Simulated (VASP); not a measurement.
# Na3Bi (P6_3/mmc) in VASP: further runs, part 2 of 2

VASP 6.6.1. The steps go on from the part before.

## 5. Band structure, PBE

Contents of POSCAR:

```
Na3Bi
1.0
    5.4480000000      0.0000000000      0.0000000000
   -2.7240000000      4.7181063998      0.0000000000
    0.0000000000      0.0000000000      9.6550000000
Bi Na
2 6
Direct
    0.6666666667      0.3333333333      0.7500000000
    0.3333333333      0.6666666667      0.2500000000
    0.6666666667      0.3333333333      0.4170000000
    0.3333333333      0.6666666667      0.9170000000
    0.6666666667      0.3333333333      0.0830000000
    0.3333333333      0.6666666667      0.5830000000
    0.0000000000      0.0000000000      0.7500000000
    0.0000000000      0.0000000000      0.2500000000
```

Contents of INCAR.step1:

```
ALGO = Normal ; EDIFF = 1E-6
ENCUT = 600 ; GGA = PE
ISIF = 2 ; ISMEAR = -1
LASPH = T ; LCHARG = T
LREAL = F ; LWAVE = F
NBANDS = 18 ; NELM = 60
PREC = Accurate ; SIGMA = 0.05
```

Contents of KPOINTS.step1:

```
k-points
0
Gamma
  5 5 3
```

Contents of INCAR.step2:

```
ALGO = Normal ; EDIFF = 1E-6
ENCUT = 600 ; GGA = PE
ICHARG = 11 ; ISIF = 2
ISMEAR = 0 ; LASPH = T
LCHARG = F ; LREAL = F
LWAVE = F ; NBANDS = 18
NELM = 60 ; PREC = Accurate
SIGMA = 0.05
```

Contents of KPOINTS.step2:

```
path GMKGALHA,LM,KH
20
line-mode
reciprocal
 0.0000000000  0.0000000000  0.0000000000  G
 0.5000000000  0.0000000000  0.0000000000  M

 0.5000000000  0.0000000000  0.0000000000  M
 0.3333333333  0.3333333333  0.0000000000  K

 0.3333333333  0.3333333333  0.0000000000  K
 0.0000000000  0.0000000000  0.0000000000  G

 0.0000000000  0.0000000000  0.0000000000  G
 0.0000000000  0.0000000000  0.5000000000  A

 0.0000000000  0.0000000000  0.5000000000  A
 0.5000000000  0.0000000000  0.5000000000  L

 0.5000000000  0.0000000000  0.5000000000  L
 0.3333333333  0.3333333333  0.5000000000  H

 0.3333333333  0.3333333333  0.5000000000  H
 0.0000000000  0.0000000000  0.5000000000  A

 0.5000000000  0.0000000000  0.5000000000  L
 0.5000000000  0.0000000000  0.0000000000  M

 0.3333333333  0.3333333333  0.0000000000  K
 0.3333333333  0.3333333333  0.5000000000  H
```

Potentials or basis: VASP PAW PBE potentials, release 64 (Bi, Na).

Command:

```sh
$ cat potpaw_PBE.64/Bi/POTCAR potpaw_PBE.64/Na/POTCAR > POTCAR
$ cp INCAR.step1 INCAR
$ cp KPOINTS.step1 KPOINTS
$ mpirun -np 1 vasp_std > vasp.out
$ cp INCAR.step2 INCAR
$ cp KPOINTS.step2 KPOINTS
$ mpirun -np 1 vasp_std > vasp.out
```

OUTCAR:

```text
EDIFF = 1E-6
   ENCUT = 600
   GGA = PE
   ICHARG = 11
   ISIF = 2
   ISMEAR = 0
   LASPH = T
   LREAL = F
   NELM = 60
   PREC = Accurate

 ion  position               nearest neighbor table
   1  0.667  0.333  0.750-   7 3.15   7 3.15   7 3.15   3 3.22   5 3.22   6 3.53   4 3.53   6 3.53
                             4 3.53   4 3.53   6 3.53
   2  0.333  0.667  0.250-   8 3.15   8 3.15   8 3.15   4 3.22   6 3.22   3 3.53   5 3.53   3 3.53
                             5 3.53   5 3.53   3 3.53
   3  0.667  0.333  0.417-   1 3.22   5 3.22   6 3.53   6 3.53   6 3.53   2 3.53   2 3.53   8 3.53
                             8 3.53   8 3.53   2 3.53
   4  0.333  0.667  0.917-   2 3.22   6 3.22   5 3.53   5 3.53   5 3.53   1 3.53   1 3.53   7 3.53
                             7 3.53   7 3.53   1 3.53
   5  0.667  0.333  0.083-   1 3.22   3 3.22   4 3.53   4 3.53   4 3.53   2 3.53   2 3.53   8 3.53
                             8 3.53   8 3.53   2 3.53
   6  0.333  0.667  0.583-   2 3.22   4 3.22   3 3.53   3 3.53   3 3.53   1 3.53   1 3.53   7 3.53
                             7 3.53   7 3.53   1 3.53
   7  0.000  0.000  0.750-   1 3.15   1 3.15   1 3.15   6 3.53   4 3.53   4 3.53   6 3.53   4 3.53
                             6 3.53
   8  0.000  0.000  0.250-   2 3.15   2 3.15   2 3.15   5 3.53   3 3.53   5 3.53   3 3.53   5 3.53
                             3 3.53

  LATTYP: Found a hexagonal cell.
 ALAT       =     5.4480000000
 C/A-ratio  =     1.7722099853

  Lattice vectors:

 A1 = (   5.4480000000,   0.0000000000,   0.0000000000)
 A2 = (  -2.7240000000,   4.7181063998,   0.0000000000)
 A3 = (   0.0000000000,   0.0000000000,   9.6550000000)

Analysis of symmetry for initial positions (statically):
=====================================================================
 Subroutine PRICEL returns:
 Original cell was already a primitive cell.

 Routine SETGRP: Setting up the symmetry group for a
 hexagonal supercell.

 Subroutine GETGRP returns: Found 24 space group operations
 (whereof 12 operations were pure point group operations)
 out of a pool of 24 trial point group operations.

The static configuration has the point symmetry D_3d.
 The point group associated with its full space group is D_6h.

Analysis of symmetry for dynamics (positions and initial velocities):
=====================================================================
 Subroutine PRICEL returns:
 Original cell was already a primitive cell.

 Routine SETGRP: Setting up the symmetry group for a
 hexagonal supercell.

 Subroutine GETGRP returns: Found 24 space group operations
 (whereof 12 operations were pure point group operations)
 out of a pool of 24 trial point group operations.

The dynamic configuration has the point symmetry D_3d.
 The point group associated with its full space group is D_6h.

 Subroutine INISYM returns: Found 24 space group operations
 (whereof 12 operations are pure point group operations),
 and found     1 'primitive' translations

----------------------------------------------------------------------------------------

                                     Primitive cell

  volume of cell :     248.1745

  direct lattice vectors                    reciprocal lattice vectors
     5.448000000  0.000000000  0.000000000     0.183553598  0.105974719  0.000000000
    -2.724000000  4.718106400  0.000000000     0.000000000  0.211949438  0.000000000
     0.000000000  0.000000000  9.655000000     0.000000000  0.000000000  0.103573278

  length of vectors
[... 71 lines left out ...]
   total plane-waves  NPLWV = 184320
   dimension x,y,z NGX =    48 NGY =   48 NGZ =   80
   dimension x,y,z NGXF=    96 NGYF=   96 NGZF=  160
   ions per type =               2   6
   NGX,Y,Z   is equivalent  to a cutoff of  14.65, 14.65, 13.77 a.u.
   NGXF,Y,Z  is equivalent  to a cutoff of  29.29, 29.29, 27.55 a.u.
 SYSTEM =  unknown system
   PREC   = accura    normal or accurate (medium, high low for compatibility)
   ISTART =      0    job   : 0-new  1-cont  2-samecut
   ICHARG =     11    charge: 1-file 2-atom 10-const
   ISPIN  =      1    spin polarized calculation?
   LNONCOLLINEAR =      F non collinear calculations
   LSORBIT =      F    spin-orbit coupling
   LASPH  =      T    aspherical Exc in radial PAW
   ENCUT  =  600.0 eV  44.10 Ry    6.64 a.u.  10.88 10.88 19.28*2*pi/ulx,y,z
   NELM   =     60;   NELMIN=  2; NELMDL=  0     # of ELM steps
   EDIFF  = 0.1E-05   stopping-criterion for ELM
   LREAL  =      F    real-space projection
   EDIFFG = 0.1E-04   stopping-criterion for IOM
   NSW    =      0    number of steps for IOM
   IBRION =     -1    ionic relax: 0-MD 1-quasi-New 2-CG
   NFREE  =      0    steps in history (QN), initial steepest desc. (CG)
   ISIF   =      2    stress and relaxation
   ISYM   =      2    0-nonsym 1-usesym 2-fastsym
   POTIM  = 0.5000    time-step for ionic-motion
   TEBEG  =    0.0;   TEEND  =   0.0 temperature during run
   PSTRESS=    0.0 pullay stress
   NELECT =      16.0000    total number of electrons
   NUPDOWN=      -1.0000    fix difference up-down
   EMIN   =  10.00;   EMAX   =-10.00  energy-range for DOS
   EFERMI =   0.00;   METHOD = LEGACY
   ISMEAR =     0;   SIGMA  =   0.05  broadening in eV -4-tet -1-fermi 0-gaus
   EFERMI_NEDOS =   21; number of points for ismear=-14 and -15
   IALGO  =     38    algorithm
   IMIX   =      4    mixing-type and parameters
     AMIX     =   0.40;   BMIX     =  1.00
     AMIX_MAG =   1.60;   BMIX_MAG =  1.00
  volume/ion in A,a.u.               =      31.02       209.35
  Fermi-wavevector in a.u.,A,eV,Ry     =   0.656441  1.240494  5.862954  0.430915
  Thomas-Fermi vector in A             =   1.727634
   LORBIT       =      0    0 simple, 1 ext, 2 COOP (PROOUT), +10 PAW based schemes
   GGA     = PE    functional components
   LHFCALC =     F    Hartree Fock is set to
   AEXX    =    0.0000 exact exchange contribution
   IVDW    =     0    specifies the selected vdW correction
   LEPSILON=     F    determine dielectric tensor
   LRPA    =     F    only Hartree local field effects (RPA)
 non-spin polarized calculation
 Gauss-broadening in eV      SIGMA  =   0.05
  energy-cutoff  :      600.00
  volume of cell :      248.17
 maximum number of plane-waves:      8316
 NGX is ok and might be reduce to    48

 number of electron      16.0000000 magnetization

 Free energy of the ion-electron system (eV)
  ---------------------------------------------------
  ext. energy  EPLUGINS =         0.00000000
  ---------------------------------------------------
  free energy    TOTEN  =       -18.17234416 eV

  energy without entropy =      -18.16893062  energy(sigma->0) =      -18.17063739

 E-fermi :   1.7134     XC(G=0):  -7.3873

 val. band max:        1.6861530458   @ k =   0.0000   0.0000   0.0000
 cond. band min:       1.7267132755   @ k =   0.0000   0.0000   0.0789
 fundamental gap:      0.0405602297
 Fermi energy:         1.7133863113

 k-point     1 :       0.0000    0.0000    0.0000
  band No.  band energies     occupation
      1      -7.8354      2.00000
      2      -7.7087      2.00000
      3      -0.6519      2.00000
      4       1.4546      2.00000
      5       1.4568      2.00000
      6       1.5079      2.00000
[... 481 lines left out ...]
      5       0.3757      2.00000
      6       0.8781      2.00000
[... 10 lines left out ...]
     17       7.3067      0.00000
     18       8.0136      0.00000

 [... further k-points ...]

------------------------ aborting loop because EDIFF is reached ----------------------------------------

  FORCE on cell =-STRESS in cart. coord.  units (eV):
  Direction    XX          YY          ZZ          XY          YZ          ZX
  --------------------------------------------------------------------------------------
  -------------------------------------------------------------------------------------
  Total        1.9436456      1.9436456      0.9068702      0.0000000      0.0000000      0.0000000
  in kB       12.5478854     12.5478854      5.8546189      0.0000000      0.0000000      0.0000000
  external PRESSURE =      10.3167966 kB  Pullay stress =       0.0000000 kB

 VOLUME and BASIS-vectors are now :
 -----------------------------------------------------------------------------
  energy-cutoff  :      600.00
  volume of cell :      248.17
      direct lattice vectors                 reciprocal lattice vectors
     5.448000000  0.000000000  0.000000000     0.183553598  0.105974719  0.000000000
    -2.724000000  4.718106400  0.000000000     0.000000000  0.211949438  0.000000000
     0.000000000  0.000000000  9.655000000     0.000000000  0.000000000  0.103573278

 POSITION                                       TOTAL-FORCE (eV/Angst)
 -----------------------------------------------------------------------------------
      2.72400      1.57270      7.24125        -0.000000     -0.000000     -0.000000
     -0.00000      3.14540      2.41375         0.000000      0.000000     -0.000000
      2.72400      1.57270      4.02614        -0.000000     -0.000000      0.033153
     -0.00000      3.14540      8.85364        -0.000000     -0.000000      0.033153
      2.72400      1.57270      0.80136        -0.000000      0.000000     -0.033153
     -0.00000      3.14540      5.62886        -0.000000      0.000000     -0.033153
      0.00000      0.00000      7.24125        -0.000000      0.000000     -0.000000
      0.00000      0.00000      2.41375        -0.000000      0.000000     -0.000000
 -----------------------------------------------------------------------------------
    total drift:                               -0.000000      0.000000     -0.000000

  FREE ENERGIE OF THE ION-ELECTRON SYSTEM (eV)
  ---------------------------------------------------
  free  energy   TOTEN  =       -18.1723441614 eV

  energy  without entropy=      -18.1689306187  energy(sigma->0) =      -18.17063739
```

Wall time 5.8 min (1 thread of Intel Xeon 6975P-C (Granite Rapids), shared host); peak memory 1 GiB.

Results:

```yaml
Band_gap_along_the_path: none (metal or under the smearing width)
```

Levels at the corners of the path, in eV from the Fermi level:
```csv
point,band 5,band 6,band 7,band 8,band 9,band 10,band 11,band 12
Γ,-0.30,-0.25,-0.25,-0.07,-0.07,1.26,3.44,3.55
M,-1.39,-0.83,-0.82,-0.41,1.56,1.67,1.69,3.41
M,-1.39,-0.83,-0.82,-0.41,1.56,1.67,1.69,3.41
K,-1.78,-1.31,-1.03,-1.03,1.22,3.33,3.36,3.36
K,-1.78,-1.31,-1.03,-1.03,1.22,3.33,3.36,3.36
Γ,-0.30,-0.25,-0.25,-0.07,-0.07,1.26,3.44,3.55
Γ,-0.30,-0.25,-0.25,-0.07,-0.07,1.26,3.44,3.55
A,-0.16,-0.16,-0.16,-0.16,1.09,1.09,3.37,3.37
A,-0.16,-0.16,-0.16,-0.16,1.09,1.09,3.37,3.37
L,-0.82,-0.82,-0.64,-0.64,1.12,1.12,2.62,2.62
L,-0.82,-0.82,-0.64,-0.64,1.12,1.12,2.62,2.62
H,-1.69,-1.69,-0.59,-0.59,1.98,1.98,2.21,2.21
H,-1.69,-1.69,-0.59,-0.59,1.98,1.98,2.21,2.21
A,-0.16,-0.16,-0.16,-0.16,1.09,1.09,3.37,3.37
L,-0.82,-0.82,-0.64,-0.64,1.12,1.12,2.62,2.62
M,-1.39,-0.83,-0.82,-0.41,1.56,1.67,1.69,3.41
K,-1.78,-1.31,-1.03,-1.03,1.22,3.33,3.36,3.36
H,-1.69,-1.69,-0.59,-0.59,1.98,1.98,2.21,2.21
```

Caveat: the log is that of the step along the path at fixed density, whose energy, stress, charges and moments have no meaning; spin-orbit coupling is left out, which moves the levels of the heavy elements.
